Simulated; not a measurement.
## Energy and pressure of NaTiO₂ against volume, without spin

All numbers below come from DFT PBE, scalar-relativistic, plane waves, PAW.

```yaml
crystal:
  lattice:
    - [1.50659, 0.86983, 5.39905]
    - [-1.50659, 0.86983, 5.39905]
    - [0.00000, -1.73966, 5.39905]
  atoms:
    - { symbol: Na, position: [0.00000, 0.00000, 0.00000] }
    - { symbol: Ti, position: [0.50000, 0.50000, 0.50000] }
    - { symbol: O, position: [0.76380, 0.76380, 0.76380] }
    - { symbol: O, position: [0.23620, 0.23620, 0.23620] }
```

* plane-wave cutoff: 420 eV
* Γ-centred k-mesh: 18×18×18
* occupation rule: Gaussian smearing, 0.1 eV
* spin treatment: unpolarised

The cell is scaled evenly at fixed fractional positions, V₀ being the volume of the cell shown; start: no spin polarisation. Energies are extrapolated to zero smearing. A spin-polarised state can lie lower, at larger volumes above all.

```csv
V/V₀,E above lowest (meV/atom),P (GPa)
0.800,346.8,61.2
0.860,156.3,36.2
0.920,50.1,18.3
0.960,14.2,9.2
1.000,0.0,1.9
1.040,3.3,-4.1
1.100,33.9,-10.9
1.180,109.8,-17.2
```

Cost: 8 runs of about 2.9 core-minutes in all, on Arm Neoverse V2 (shared hosts).